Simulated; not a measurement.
The cell is COD entry 2310317, as deposited and not checked against the literature; nothing was relaxed.

An input for MgCd: DFT, PBE, all-electron LAPW, scalar-relativistic.

```yaml
crystal:
  lattice:
    - [5.0051, 0.0, 0.0]
    - [0.0, 3.2271, 0.0]
    - [0.0, 0.0, 5.277]
  atoms:
    - { symbol: Mg, position: [0.25, 0.5, 0.682] }
    - { symbol: Mg, position: [0.75, 0.5, 0.318] }
    - { symbol: Cd, position: [0.25, 0.0, 0.177] }
    - { symbol: Cd, position: [0.75, 0.0, 0.823] }
kpoints:
  mp_grid: { grid: [8, 13, 8] }
  band_path:
    path:
      - [0.0, 0.0, 0.0]
      - [0.5, 0.0, 0.0]
      - [0.5, 0.5, 0.0]
      - [0.0, 0.5, 0.0]
      - [0.0, 0.0, 0.0]
      - [0.0, 0.0, 0.5]
      - [0.5, 0.0, 0.5]
      - [0.5, 0.5, 0.5]
      - [0.0, 0.5, 0.5]
    npoints: 8
scf:
  occupations: { method: fermi_dirac, width: 0.03 }
hamiltonian:
  xc: pbe
  pseudopotentials: { kind: all_electron, lapw: { basis_error: 0.001 } }
output:
  forces: true
  stress: true
  eigenvalues: true
  populations: true
  dos: { projected: true, de: 0.2, e_range: [-14, 8] }
```

Set-up and iterations as logged by the program (the results part is left out, to be predicted):

```
Mg: projections on atomic orbitals take those of the free atom 1s2 2s2 2p6 3s2, of charge +0.00 (hamiltonian.pseudopotentials.projection_atoms)
Cd: projections on atomic orbitals take those of the free atom 1s2 2s2 2p6 3s2 3p6 3d10 4s2 4p6 4d10 5s2, of charge +0.00 (hamiltonian.pseudopotentials.projection_atoms)
LAPW: plane waves up to 7.239 Å⁻¹, error target 1.0e-3 eV per atom; small_component_spin mean_spin; Mg in spheres of 1.508 Å, 10 of its electrons in bands, Dirac shells []; Cd in spheres of 1.561 Å, 20 of its electrons in bands, Dirac shells []
Engine: dft
Pseudopotentials: kind: all_electron
Pseudopotential: Mg, LAPW, valence charge 10, Koelling and Harmon's equation, gaussian nucleus
Pseudopotential: Cd, LAPW, valence charge 20, Koelling and Harmon's equation, gaussian nucleus
Functional definition: PBE
  parameter kappa = 0.804
  parameter beta = 0.06672455060314922
  exchange = pbe_x(kappa = kappa, mu = beta*pi^2/3)
  correlation = pbe_c(beta = beta)
Crystal: 4 atoms, lattice volume = 85.234 Å³
Basis set: ecut = 199.6396901894869 eV, 545 PW (Γ), exchange–correlation at level 2
Bands: 36, of which v1, the nominal top of the filled ones, is band 30 counted from 1 (29 counted from 0)
Symmetry: 8 space group operations
Space group: Pmma (ITA 51), of the structure as read, at distance tolerance 4.4e-5 Å
k-points: 175 of 832
Non-local potential: Mg, projectors of the file, none
Non-local potential: Cd, projectors of the file, none
Initial density: superposition of atomic densities (chi_scale 0.1, normalization cell, long waves kept (reshape's long-wave potential 0.01 eV rms))
Initial wavefunctions: plane waves of lowest kinetic energy (no species holds an atomic orbital)
Functional: x = pbe(κ = 0.804, μ = 0.2195149727645171), c = pbe(β = 0.06672455060314922)
iter 1 solved again at ethr=1.65e-4 eV; its pass at ethr=1.00e-1 eV (dr2=9.88e-2 eV) is discarded
SCF iter   1: F=—  HF=-315374.306284 eV  |F-HF|=—  |Δ(HF+E_count)|=         —  Δρ=1.11e-2  dr2=9.94e-2  ethr=1.65e-4  ⟨swp⟩=3.0  Hψ=43830  notcnv=0
SCF iter   2: F=—  HF=-315374.116116 eV  |F-HF|=—  |Δ(HF+E_count)|=   1.90e-1  Δρ=6.27e-3  dr2=4.07e-2  ethr=1.65e-4  ⟨swp⟩=3.0  Hψ=20005  notcnv=0
SCF iter   3: F=—  HF=-315374.086342 eV  |F-HF|=—  |Δ(HF+E_count)|=   2.98e-2  Δρ=4.81e-3  dr2=2.31e-2  ethr=6.79e-5  ⟨swp⟩=2.0  Hψ=18620  notcnv=0
SCF iter   4: F=—  HF=-315374.084045 eV  |F-HF|=—  |Δ(HF+E_count)|=   2.30e-3  Δρ=2.34e-3  dr2=6.69e-3  ethr=3.85e-5  ⟨swp⟩=2.0  Hψ=18247  notcnv=0
SCF iter   5: F=—  HF=-315374.083862 eV  |F-HF|=—  |Δ(HF+E_count)|=   1.83e-4  Δρ=6.82e-4  dr2=6.77e-4  ethr=1.11e-5  ⟨swp⟩=2.0  Hψ=18319  notcnv=0
iter 6 solved again at ethr=5.42e-8 eV; its pass at ethr=1.13e-6 eV (dr2=3.25e-5 eV) is discarded
SCF iter   6: F=—  HF=-315374.083804 eV  |F-HF|=—  |Δ(HF+E_count)|=   5.73e-5  Δρ=1.40e-4  dr2=3.24e-5  ethr=5.42e-8  ⟨swp⟩=2.0  Hψ=31222  notcnv=0
SCF iter   7: F=—  HF=-315374.083787 eV  |F-HF|=—  |Δ(HF+E_count)|=   1.73e-5  Δρ=8.43e-5  dr2=8.99e-6  ethr=5.41e-8  ⟨swp⟩=2.0  Hψ=18235  notcnv=0
SCF iter   8: F=—  HF=-315374.083788 eV  |F-HF|=—  |Δ(HF+E_count)|=   7.94e-7  Δρ=2.34e-5  dr2=1.07e-6  ethr=1.50e-8  ⟨swp⟩=2.0  Hψ=18235  notcnv=0
SCF iter   9: F=—  HF=-315374.083788 eV  |F-HF|=—  |Δ(HF+E_count)|=   1.17e-7  Δρ=8.11e-6  dr2=1.26e-7  ethr=1.78e-9  ⟨swp⟩=2.0  Hψ=18235  notcnv=0
SCF iter  10: F=-315374.083788 eV  HF=-315374.083788 eV  |F-HF|=1.25e-8  |Δ(HF+E_count)|=   1.47e-8  Δρ=2.25e-6  dr2=7.69e-9  ethr=2.10e-10  ⟨swp⟩=2.0  Hψ=18235  notcnv=0
```

What pressure will this run report?

0.65 GPa (positive in compression).

How large will the largest force be?

0.077 eV/Å.

Is there a band gap?

none: bands cross the Fermi level, a metal.

The run behind this (4 atoms in its input) took 2 min of wall time on one thread (processor not recorded). The program was a development build.
